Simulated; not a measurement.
# CoTe2 (Pnnm): equation of state, part 4 of 4

How stiff is CoTe2 (Pnnm)? Energies and pressures are computed at volumes on both sides of the relaxed cell and fitted.

DFT PBE+U (U_eff = 3.3 eV on Co 3d), scalar-relativistic, plane waves, PAW.

## Step 5: At 1.040 of the relaxed volume

Contents of input.yaml:

```yaml
crystal:
  lattice:
    - [5.4668439024, 0.0, 0.0]
    - [0.0, 6.6023995805, 0.0]
    - [0.0, 0.0, 4.0929478743]
  atoms:
    - { symbol: Co, position: [0.0, 0.0, 0.0], spin: 1.58 }
    - { symbol: Co, position: [0.5, 0.5, 0.5], spin: 1.58 }
    - { symbol: Te, position: [0.2131251317, 0.3703315288, 0.0] }
    - { symbol: Te, position: [0.2868748683, 0.8703315288, 0.5] }
    - { symbol: Te, position: [0.7868748683, 0.6296684712, 0.0] }
    - { symbol: Te, position: [0.7131251317, 0.1296684712, 0.5] }
basis:
  ecutwfc: 300
  ecutrho_ratio: 4
kpoints:
  mp_grid: { grid: [4, 4, 4] }
hamiltonian:
  xc: pbe
  hubbard:
    sites:
      - { species: Co, l: d, u_eff: 3.3, starting_ns: start.occupation_matrices }
    ns_hold: { iters: 6 }
scf:
  occupations: { method: gaussian, width: 0.05 }
  lower_state_search: "off"
output:
  forces: true
  stress: true
  eigenvalues: true
  populations: true
magnetization:
  spin_polarized: true
relax:
  f_tol: 0.01
  max_steps: 40
  cell: { stress_tol: 0.1, fix: [volume] }
```

start.occupation_matrices holds the open shells' occupation matrices from the neighbouring geometry.

Launch:

```bash
> dft run input.yaml --threads 4 --pin off --max-ram 10240MiB --backend cpu --events-out ev --progress --plain --runs-dir out
```

What it wrote:

```text
Warning: basis.ecutwfc = 300 eV is below the records' recommended 420 eV, and the density's cutoff is lower with it unless basis.ecutrho_ratio is high enough to keep the records' density cutoff: compare with a run at a higher cutoff
Warning: basis.ecutrho_ratio = 4 (ecutrho = 1200 eV) is below the records' recommended 1680 eV
Warning: RAYON_NUM_THREADS=4 ignored (pool sized by the plan → 4); use --threads N
Co: projections on atomic orbitals take those of the free atom [Ne] 3s2 3p6 3d7 4s2, of charge +0.00 (hamiltonian.pseudopotentials.projection_atoms); the dataset's partial waves leave at most 1.4e-6 of an orbital's norm unspanned inside its sphere
Te: projections on atomic orbitals take those of the free atom [Kr] 4d10 5s2 5p4, of charge +0.00 (hamiltonian.pseudopotentials.projection_atoms); the dataset's partial waves leave at most 7.8e-6 of an orbital's norm unspanned inside its sphere
hamiltonian.hubbard.sites[].starting_ns: atoms 0, 1 take their starting occupation matrices from start.occupation_matrices, whose run converged (SHA-256 )
Engine: dft, aarch64-unknown-linux-gnu
Pseudopotentials: kind: paw
Pseudopotential: Co, paw, valence charge 17, recommended cutoff 420 eV (normal), Co.paw
Pseudopotential: Te, paw, valence charge 16, recommended cutoff 420 eV (normal), Te.paw
Functional definition: PBE
  parameter kappa = 0.804
  parameter beta = 0.06672455060314922
  exchange = pbe_x(kappa = kappa, mu = beta*pi^2/3)
  correlation = pbe_c(beta = beta)
Crystal: 6 atoms, lattice volume = 147.732 Å³
Basis set: ecut = 300 eV, 1731 PW (Γ), exchange–correlation on 64×80×48 points (8 copies of the dense FFT grid, shifted against one another)
Bands: 61, of which v1, the nominal top of the filled ones, is band 49 counted from 1 (48 counted from 0)
Symmetry: 8 space group operations
Space group: Pnnm (ITA 58), of the structure as read, at distance tolerance 5.3e-5 Å
Magnetic group: BNS 58.393 (UNI 491), of the structure as read, at distance tolerance 5.3e-5 Å
k-points: 27 of 64
Non-local potential: Co, projectors of the file, l = 0: 3, l = 1: 2, l = 2: 3, l = 3: 1
Non-local potential: Te, projectors of the file, l = 0: 2, l = 1: 2, l = 2: 2, l = 3: 2
PAW form: soft (Blöchl's): semilocal exchange-correlation on the pseudo side does not see the compensation charge
PAW one-centre angular grid: Co, 590 points (default); XC on 64 Gauss nodes
PAW one-centre angular grid: Te, 590 points (default); XC on 64 Gauss nodes
Initial density: superposition of atomic densities (chi_scale 0.1, normalization cell)
Starting moments: Σ|m| = 3.16 μB on 2 of 6 sites
Initial wavefunctions: pseudopotential atomic-orbital guess
Functional: x = pbe(κ = 0.804, μ = 0.2195149727645171), c = pbe(β = 0.06672455060314922)
SCF iter   1: F=—  HF=-38172.743426 eV  |F-HF|=—  |Δ(HF+E_count)|=         —  Δρ=1.28e-1 (↑5.51e-2 ↓1.28e-1)  dr2=5.23e1  dr2_m=1.91e0  M=1.542 μB ∫|m|=1.727 μB  β_m=0.30  ethr=3.10e-3  ⟨swp⟩=6.5  Hψ=11911  notcnv=0  defer=16
preconditioner: auto → Kerker (q_TF=auto, 2.548 Å⁻¹)  [metal: Δε(μ)=0.011 eV  Ē_g=9.020 eV  σ=0.050 eV  W_gap=0.12  n_scr=42 (ndim 8)  ℏωp=19.8 eV  f_vac=0.002  D(μ)=3.74/eV (n_scr^D=28)]
spin=Collinear: Kerker preconditioning applied to the charge; magnetization (m = ρ↑ − ρ↓) channel mixes plain (no charge-response kernel on spin).
SCF iter   2: F=—  HF=-38169.123525 eV  |F-HF|=—  |Δ(HF+E_count)|=    3.62e0  Δρ=4.77e-2 (↑3.22e-2 ↓4.77e-2)  dr2=3.39e0  dr2_m=2.48e-1  M=2.000 μB ∫|m|=3.182 μB  β_m=1.00  ethr=3.10e-3  ⟨swp⟩=3.0  Hψ=7087  notcnv=0  defer=326
SCF iter   3: F=—  HF=-38168.566206 eV  |F-HF|=—  |Δ(HF+E_count)|=   5.57e-1  Δρ=1.75e-2 (↑1.58e-2 ↓1.75e-2)  dr2=1.98e0  dr2_m=1.73e-2  M=2.000 μB ∫|m|=3.356 μB  β_m=1.00  ethr=3.10e-3  ⟨swp⟩=2.0  Hψ=5033  notcnv=0  defer=348
SCF iter   4: F=—  HF=-38168.080230 eV  |F-HF|=—  |Δ(HF+E_count)|=   4.86e-1  Δρ=9.01e-3 (↑9.01e-3 ↓3.47e-3)  dr2=1.01e-1  dr2_m=3.65e-2  M=2.000 μB ∫|m|=3.642 μB  β_m=1.00  ethr=2.02e-3  ⟨swp⟩=2.2  Hψ=5853  notcnv=0  defer=349
SCF iter   5: F=—  HF=-38168.137604 eV  |F-HF|=—  |Δ(HF+E_count)|=   5.74e-2  Δρ=8.73e-3 (↑6.04e-3 ↓8.73e-3)  dr2=2.72e-1  dr2_m=3.42e-3  M=2.000 μB ∫|m|=3.769 μB  β_m=1.00  ethr=1.03e-4  ⟨swp⟩=2.4  Hψ=6721  notcnv=0  defer=337
SCF iter   6: F=—  HF=-38168.155219 eV  |F-HF|=—  |Δ(HF+E_count)|=   1.76e-2  Δρ=2.69e-3 (↑2.69e-3 ↓2.23e-3)  dr2=2.84e-2  dr2_m=2.33e-4  M=2.000 μB ∫|m|=3.780 μB  β_m=0.30  ethr=1.03e-4  ⟨swp⟩=2.0  Hψ=5966  notcnv=0  defer=337
Mixer restart at iter 6: flushing history
spin-set hold released at iteration 6 (site moments contracting): the magnetisation degrees of freedom join the quasi-Newton model from the next iteration; the mixer history was flushed
SCF iter   7: F=—  HF=-38168.192511 eV  |F-HF|=—  |Δ(HF+E_count)|=   3.73e-2  Δρ=2.25e-3 (↑2.25e-3 ↓1.35e-3)  dr2=1.59e-2  dr2_m=5.51e-4  M=2.000 μB ∫|m|=3.806 μB  β_m=0.30  ethr=2.90e-5  ⟨swp⟩=1.5  Hψ=3416  notcnv=0  defer=337
Mixer restart at iter 7: flushing history
SCF iter   8: F=—  HF=-38168.231024 eV  |F-HF|=—  |Δ(HF+E_count)|=         —  Δρ=1.09e-3 (↑8.99e-4 ↓1.09e-3)  dr2=9.91e-4  dr2_m=1.13e-3  M=2.000 μB ∫|m|=3.871 μB  β_m=0.30  ethr=1.62e-5  ⟨swp⟩=2.0  Hψ=5829  notcnv=0  defer=337
SCF iter   9: F=—  HF=-38168.231374 eV  |F-HF|=—  |Δ(HF+E_count)|=   3.51e-4  Δρ=1.01e-3 (↑6.64e-4 ↓1.01e-3)  dr2=6.17e-4  dr2_m=8.29e-4  M=2.000 μB ∫|m|=3.880 μB  β_m=0.59  ethr=1.01e-6  ⟨swp⟩=2.2  Hψ=5322  notcnv=0  defer=337
SCF iter  10: F=—  HF=-38168.232571 eV  |F-HF|=—  |Δ(HF+E_count)|=   1.20e-3  Δρ=7.21e-4 (↑7.21e-4 ↓1.75e-4)  dr2=6.29e-4  dr2_m=1.39e-4  M=2.000 μB ∫|m|=3.912 μB  β_m=0.60  ethr=6.30e-7  ⟨swp⟩=2.0  Hψ=5603  notcnv=0  defer=337
SCF iter  11: F=—  HF=-38168.232624 eV  |F-HF|=—  |Δ(HF+E_count)|=   5.26e-5  Δρ=4.06e-4 (↑1.23e-4 ↓4.06e-4)  dr2=3.95e-4  dr2_m=3.00e-5  M=2.000 μB ∫|m|=3.921 μB  β_m=0.62  ethr=6.30e-7  ⟨swp⟩=2.1  Hψ=5424  notcnv=0  defer=337
SCF iter  12: F=—  HF=-38168.232611 eV  |F-HF|=—  |Δ(HF+E_count)|=   1.28e-5  Δρ=1.18e-4 (↑1.18e-4 ↓4.61e-5)  dr2=2.42e-5  dr2_m=4.09e-6  M=2.000 μB ∫|m|=3.925 μB  β_m=0.81  ethr=4.03e-7  ⟨swp⟩=2.0  Hψ=3600  notcnv=0  defer=337
SCF iter  13: F=—  HF=-38168.232618 eV  |F-HF|=—  |Δ(HF+E_count)|=   7.63e-6  Δρ=1.08e-4 (↑1.08e-4 ↓6.41e-5)  dr2=2.92e-5  dr2_m=9.84e-7  M=2.000 μB ∫|m|=3.926 μB  β_m=0.89  ethr=2.47e-8  ⟨swp⟩=2.0  Hψ=3747  notcnv=0  defer=337
SCF iter  14: F=—  HF=-38168.232620 eV  |F-HF|=—  |Δ(HF+E_count)|=   1.73e-6  Δρ=2.31e-5 (↑1.42e-5 ↓2.31e-5)  dr2=1.80e-6  dr2_m=9.64e-8  M=2.000 μB ∫|m|=3.927 μB  β_m=0.95  ethr=2.47e-8  ⟨swp⟩=2.0  Hψ=3721  notcnv=0  defer=337
SCF iter  15: F=—  HF=-38168.232623 eV  |F-HF|=—  |Δ(HF+E_count)|=   2.41e-6  Δρ=9.33e-6 (↑2.46e-6 ↓9.33e-6)  dr2=3.18e-8  dr2_m=3.66e-8  M=2.000 μB ∫|m|=3.927 μB  β_m=0.97  ethr=1.02e-10  ⟨swp⟩=9.9  Hψ=15462  notcnv=0
SCF iter  16: F=-38168.232623 eV  HF=-38168.232623 eV  |F-HF|=4.67e-8  |Δ(HF+E_count)|=   7.55e-7  Δρ=4.84e-6 (↑1.23e-6 ↓4.84e-6)  dr2=2.61e-8  dr2_m=8.24e-9  M=2.000 μB ∫|m|=3.927 μB  ethr=3.24e-11  ⟨swp⟩=4.0  Hψ=9368  notcnv=0
SCF 1 converged in 16 iterations: F = -38168.232623 eV  dr2 = 2.61e-8
relax step   1: F+E_penalty+E_count = -38168.23262334 eV  Δ(F+E_penalty+E_count) = +0.000e0 eV  max|allowed force component| = 4.841e-2 eV/Å  Δτ_max = 0.0000 Å  P = -2.068 GPa  Ω = 147.732 Å³  fix = [volume]  reactions: volume -2.068 GPa  (16 SCF iters, dr2 threshold 1.00e-7 eV, accepted)
[... from here on, the SCF cycles and remarks between the steps are left out ...]
relax step   2: F+E_penalty+E_count = -38168.22802203 eV  Δ(F+E_penalty+E_count) = +4.601e-3 eV  max|allowed force component| = 1.122e-1 eV/Å  Δτ_max = 0.0234 Å  P = -1.706 GPa  Ω = 147.732 Å³  energy of the carried Pulay correction = -2.032e-15 eV  fix = [volume]  (15 SCF iters, dr2 threshold 1.46e-7 eV, rejected (line search))
relax step   3: F+E_penalty+E_count = -38168.23358806 eV  Δ(F+E_penalty+E_count) = -9.647e-4 eV  max|allowed force component| = 4.579e-3 eV/Å  Δτ_max = 0.0072 Å  P = -1.962 GPa  Ω = 147.732 Å³  energy of the carried Pulay correction = +2.032e-14 eV  fix = [volume]  reactions: volume -1.962 GPa  (19 SCF iters, accepted)
relax step   4: F+E_penalty+E_count = -38168.23595303 eV  Δ(F+E_penalty+E_count) = -2.365e-3 eV  max|allowed force component| = 4.485e-3 eV/Å  Δτ_max = 0.0000 Å  P = -1.965 GPa  Ω = 147.732 Å³  fix = [volume]  reactions: volume -1.965 GPa  stress off target by 1.82e-1 GPa on what of the cell is left free  SCF on the basis re-selected at this cell (its energy is not comparable with the rows above)  (13 SCF iters)
relax step   5: F+E_penalty+E_count = -38168.23501786 eV  Δ(F+E_penalty+E_count) = +9.352e-4 eV  max|allowed force component| = 3.595e-3 eV/Å  Δτ_max = 0.0022 Å  P = -1.950 GPa  Ω = 147.732 Å³  energy of the carried Pulay correction = -6.464e-4 eV  fix = [volume]  (13 SCF iters, dr2 threshold 8.25e-8 eV, rejected (line search))
relax step   6: F+E_penalty+E_count = -38168.23589454 eV  Δ(F+E_penalty+E_count) = +5.849e-5 eV  max|allowed force component| = 3.810e-4 eV/Å  Δτ_max = 0.0013 Å  P = -1.954 GPa  Ω = 147.732 Å³  energy of the carried Pulay correction = -2.387e-4 eV  fix = [volume]  reactions: volume -1.954 GPa  (16 SCF iters, accepted)
relax step   7: F+E_penalty+E_count = -38168.23709632 eV  Δ(F+E_penalty+E_count) = -1.202e-3 eV  max|allowed force component| = 3.004e-4 eV/Å  Δτ_max = 0.0000 Å  P = -1.947 GPa  Ω = 147.732 Å³  fix = [volume]  reactions: volume -1.947 GPa  stress off target by 1.32e-1 GPa on what of the cell is left free  SCF on the basis re-selected at this cell (its energy is not comparable with the rows above)  (13 SCF iters)
relax step   8: F+E_penalty+E_count = -38168.23698273 eV  Δ(F+E_penalty+E_count) = +1.136e-4 eV  max|allowed force component| = 2.681e-3 eV/Å  Δτ_max = 0.0005 Å  P = -1.942 GPa  Ω = 147.732 Å³  energy of the carried Pulay correction = -1.939e-4 eV  fix = [volume]  reactions: volume -1.942 GPa  (13 SCF iters, dr2 threshold 4.34e-8 eV, accepted)
relax step   9: F+E_penalty+E_count = -38168.23628997 eV  Δ(F+E_penalty+E_count) = +6.928e-4 eV  max|allowed force component| = 3.102e-3 eV/Å  Δτ_max = 0.0000 Å  P = -1.937 GPa  Ω = 147.732 Å³  fix = [volume]  reactions: volume -1.937 GPa  stress off target by 8.59e-2 GPa on what of the cell is left free  SCF on the basis re-selected at this cell (its energy is not comparable with the rows above)  (14 SCF iters)
basis re-selected at this cell: Δ(F+E_penalty+E_count) = +6.928e-4 eV, ΔP = +0.005 GPa vs the last step (what re-selecting the basis moved, of the pressure what is left beyond the Pulay correction that the steps carried, after the strain that the cell walked since its last selection, with what the two solves' SCF thresholds leave and, on support functions, any second-order correction that the steps lacked; it is no measure of the basis error at this ecutwfc). This SCF's stress stands 8.59e-2 GPa from its target on what of the cell is left free (relax.cell.stress_tol is 1.00e-1 GPa) and its largest allowed force component is 3.10e-3 eV/Å (relax.f_tol is 1.00e-2 eV/Å): within both
SCF converged after 14 iterations
Magnetization: 2.0000 μB (50.0000 up, 48.0000 down)
Absolute magnetization: 3.9329 μB (∫|ρ↑−ρ↓|, with the PAW one-centre terms)
Spin contamination: 0.7111 ħ² per cell (⟨S²⟩ above its minimum at these occupations)
Per-site moments (μB) at R_I (Å): [(1.4660114285281654, 1.1186968683198504), (1.466011428528166, 1.1186968683198504), (-0.12978851924014168, 1.1186968683198506), (-0.1297885192401416, 1.1186968683198506), (-0.12978851924014143, 1.1186968683198504), (-0.12978851924014162, 1.1186968683198504)]
Free energy (F): -38168.236290 eV
Harris-Foulkes:  -38168.236290 eV  (|F-HF|=7.28e-11)
Internal energy: -38168.233195 eV  (E = F + TS)
E sigma→0 (E₀):  -38168.234742 eV
Entropy (-TS):   -0.003095 eV (-0.516 meV/atom)
Fermi energy:    10.752320 eV
--- Per-component energies (eV) ---
  E_band       = -1663.118848
  E_kinetic    = 1626.643519
  E_local      = -12386.152186  (includes V_loc(G=0)·N_el)
  E_nonlocal   = -283.708083
  E_hartree    = 6395.896174
  E_xc         = -809.588263
  E_vxc        = -819.425032  (∫ρ·V_xc dr)
  E_hubbard    = 2.395225  (on-site DFT+U / exact-exchange correction)
  E_vhub       = -21.382899  (the Hubbard potential's part of the band-sum identity)
  E_paw        = -21717.890768  (= ΣΔE_a)
  E_vpaw       = -2570.872410  (= ΣTr[D̂ρ^β])
  E_aug_tail   = -0.014322  (compensation charges beyond the density's cutoff)
  E_ewald      = -10995.814491
  E_smearing   = -0.003095  (= −TS)
  E_closure    = -0.000000  (closes the sum)
  Σ components = -38168.236290   (vs F -38168.236290, Δ=0.00e0)
--- Specified on-site occupations, and those of the state reported ---
  electrons in the specified blocks: 15.8832 specified, 15.8626 found
  site 1 (l=d) ↓: largest change of an orbital's occupation 0.0157; electrons 3.2453 specified, 3.2265 found; spectral distance 0.0178
  site 0 (l=d) ↓: largest change of an orbital's occupation 0.0157; electrons 3.2453 specified, 3.2265 found; spectral distance 0.0178
  site 1 (l=d) ↑: largest change of an orbital's occupation 0.0039; electrons 4.6963 specified, 4.7048 found; spectral distance 0.0045
  site 0 (l=d) ↑: largest change of an orbital's occupation 0.0039; electrons 4.6963 specified, 4.7048 found; spectral distance 0.0045
--- Forces (eV/Å), atoms counted from 1 ---
  atom   1  Co     0.00000000    -0.00000000    -0.00000000
  atom   2  Co     0.00000000     0.00000000     0.00000000
  atom   3  Te     0.00310175     0.00198637     0.00000000
  atom   4  Te    -0.00310175     0.00198637    -0.00000000
  atom   5  Te    -0.00310175    -0.00198637    -0.00000000
  atom   6  Te     0.00310175    -0.00198637     0.00000000
  max |Σ_I F_I| component: 8.67e-19 eV/Å
--- Stress (GPa, compression-positive) ---
       -2.023039       0.000000      -0.000000
        0.000000      -1.925301       0.000000
       -0.000000       0.000000      -1.862930
  P = ⅓ Tr σ = -1.9371 GPa (-19.371 kbar)
--- Band table (eV; the first three rows and the last of 54) ---
  k-point 0 ↑: bands = ["-83.9734", "-83.9678", "-47.3622", "-47.3613", "-47.3038", "-47.3038", "-47.2745", "-47.2721", "-26.3365", "-26.3342", "-26.2673", "-26.2629", "-26.2465", "-26.2421", "-26.2403", "-26.2402", "-26.2381", "-26.2314", "-26.2066", "-26.2064", "-26.0991", "-26.0985", "-26.0969", "-26.0954", "-26.0939", "-26.0904", "-26.0897", "-26.0895", "-2.2728", "-0.5874", "0.4689", "0.9196", "5.1499", "6.1161", "6.5969", "7.0929", "7.1025", "7.3624", "7.4399", "8.1436", "8.1937", "8.2204", "8.3371", "8.3569", "8.4213", "8.5384", "8.6505", "9.4270", "10.4714", "12.0393", "12.1142", "12.3351", "12.4206", "13.6249", "14.2459", "15.2612", "15.4753", "16.3070", "16.3669", "17.5965", "17.6816"]
[... 3 lines left out ...]
Occupation matrices written to <dir>
--- Relaxed structure (6 steps of the walk, 4 accepted, 3 SCFs on fresh bases) ---
  F+E_penalty+E_count = -38168.23628997 eV   max|allowed force component| = 3.102e-3 eV/Å   (the final SCF, on the basis selected at the relaxed cell)
  cell:  # Å, volume = 147.7320 Å³
    - [5.455714350649686, -1.6730087584889292e-32, 2.882602171387794e-20]
    - [-2.0205208933020534e-32, 6.6030354559631235, 5.4121095356305004e-33]
    - [2.1581630352852482e-20, 3.3550653742256664e-33, 4.100902451901131]
  atoms:
    - { symbol: Co, position: [2.644309811027725e-20, -1.778977990055268e-20, 9.803091009295977e-37] }
    - { symbol: Co, position: [0.5, 0.5, 0.5] }
    - { symbol: Te, position: [0.21258335967779698, 0.3712664246973634, 4.0169577844451286e-20] }
    - { symbol: Te, position: [0.287416640322203, 0.8712664246973635, 0.5] }
    - { symbol: Te, position: [0.7874166403222029, 0.6287335753026367, -4.016957784445129e-20] }
    - { symbol: Te, position: [0.712583359677797, 0.12873357530263665, 0.5] }
--- Löwdin populations: 6 sites ---
  site symbol       q [e]    m [muB]
     0     Co     16.5886     1.4860
     1     Co     16.5886     1.4860
     2     Te     16.0745    -0.2368
     3     Te     16.0745    -0.2368
     4     Te     16.0745    -0.2368
     5     Te     16.0745    -0.2368
  spilling = 0.005355 (of n_electrons = 98.000000)
```

Wall time 66 s (4 threads of Arm Neoverse V2, shared host); peak memory 0.66 GiB.

Relaxation path:

| step | energy from step 1 (meV/atom) | largest force component (eV/Å) | pressure (GPa) | volume (Å³/atom) |
| --- | --- | --- | --- | --- |
| 1 | 0.0 | 0.048 | -2.07 | 24.622 |
| 2 | 0.8 | 0.112 | -1.71 | 24.622 |
| 3 | -0.2 | 0.005 | -1.96 | 24.622 |
| 4 | -0.6 | 0.004 | -1.97 | 24.622 |
| 5 | -0.4 | 0.004 | -1.95 | 24.622 |
| 6 | -0.5 | 0.000 | -1.95 | 24.622 |
| 7 | -0.7 | 0.000 | -1.95 | 24.622 |
| 8 | -0.7 | 0.003 | -1.94 | 24.622 |
| 9 | -0.6 | 0.003 | -1.94 | 24.622 |

Step 1 is the start. Steps 2, 5 were tried and not accepted. Steps 4, 7 repeat a cell on a basis chosen anew, so the energy can jump there without a move. Step 9 repeats the geometry before it on a plane-wave basis chosen anew for the final cell, which shifts the energy by +0.1 meV/atom.

Result: volume 24.622 Å³/atom, pressure -1.94 GPa, no gap, moments in the atoms' spheres Co 1.47; Te -0.13 μB.

## Step 6: Energy and pressure against volume

Energies have the smearing extrapolated to zero and count from the lowest point.

| volume (Å³/atom) | energy (meV/atom) | pressure (GPa) | gap (eV) | moment of atom 1 (μB) |
| --- | --- | --- | --- | --- |
| 22.728 | 4.11 | 2.55 | metal | 1.35 |
| 23.202 | 0.04 | 1.20 | metal | 1.38 |
| 23.675 | 0.00 | -0.02 | metal | 1.41 |
| 24.149 | 0.25 | -1.07 | metal | 1.44 |
| 24.622 | 5.57 | -1.94 | metal | 1.47 |

volume (Å³/atom), energy (meV/atom) and a bar:
```
    22.73        4.1 ######################
    23.20        0.0 
    23.68        0.0 
    24.15        0.3 #
    24.62        5.6 ##############################
```

## Step 7: Results

The summary covers parts 1 to 4.

```
quantity                    value
     fit  poor, no modulus quoted
```

What this shows: These are values at 0 K without zero-point motion. With a Hubbard U or exact exchange the result depends on the state in which the open shell ends, and a lower one can't be excluded. Spin–orbit coupling is left out, though the cell holds Te; it can open a gap where p bands cross.

These runs use a low cutoff (300 eV) and a coarse mesh on purpose, to show what cheap settings give: their numbers aren't properties of the material.
